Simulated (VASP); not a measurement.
Cd2SeS:

```
Cd Se S
1.0
     4.29765    0.00000    0.00000
    -2.14883    3.72188    0.00000
     0.00000    0.00000    7.00787
Cd Se S
2 1 1
Direct
  0.33333 0.66667 0.00964
  0.00000 0.00000 0.49023
  0.33333 0.66667 0.62575
  0.00000 0.00000 0.12238
```

The cell comes from a database or a generator and needn't be the stable form of this composition.

| Property | Result |
| --- | --- |
| Program | VASP 6.6.1 |
| Task | relaxation of cell and atoms |
| Functional | r2SCAN |
| Potentials or basis | VASP PAW PBE potentials, release 64 (Cd, Se, S) |
| Cutoff | 600 eV |
| k mesh | 6 × 6 × 4 |
| Occupations | gaussian, width 0.02 eV |
| Spin | no spin polarisation |

At the start: pressure -1.5 GPa; volume 28.02 Å³/atom.

Problem. How do energy, volume and symmetry change on relaxing?

Solution. Over 6 steps the energy falls by 4.1 meV/atom and the volume is 27.21 Å³/atom (-2.9 %); space group P3m1 (No. 156, to 0.05 Å).

The path:
| step | energy change (eV) | largest force (eV/Å) | pressure (GPa) | volume (Å³) |
| --- | --- | --- | --- | --- |
| 1 | 0.0000 | 0.0246 | -1.54 | 112.09 |
| 2 | -0.0145 | 0.0404 | 0.56 | 107.77 |
| 3 | -0.0163 | 0.0336 | 0.01 | 108.81 |
| 4 | -0.0163 | 0.0329 | -0.03 | 108.88 |
| 5 | -0.0164 | 0.0210 | -0.03 | 108.87 |
| 6 | -0.0165 | 0.0078 | -0.03 | 108.85 |

Final structure:
```xyz
4
Lattice="4.2560 0.0000 0.0000 -2.1280 3.6858 0.0000 0.0000 0.0000 6.9390" Properties=species:S:1:pos:R:3 pbc="T T T"
Cd    0.0000    2.4572    0.0715
Cd    4.2560    0.0000    3.3965
Se    0.0000    2.4572    4.3476
S     4.2560    0.0000    0.8443
```

Caveat: the PAW data sets were made with another functional, which shifts forces and pressure a little.

The r2SCAN cell relaxation behind this (4 atoms in its input) took 4.8 min (wall time) on 2 MPI ranks of Intel Xeon 6975P-C (Granite Rapids). Launch command: `mpirun -np 2 vasp_std > vasp.out`. The host was shared with other jobs, which can slow a run.
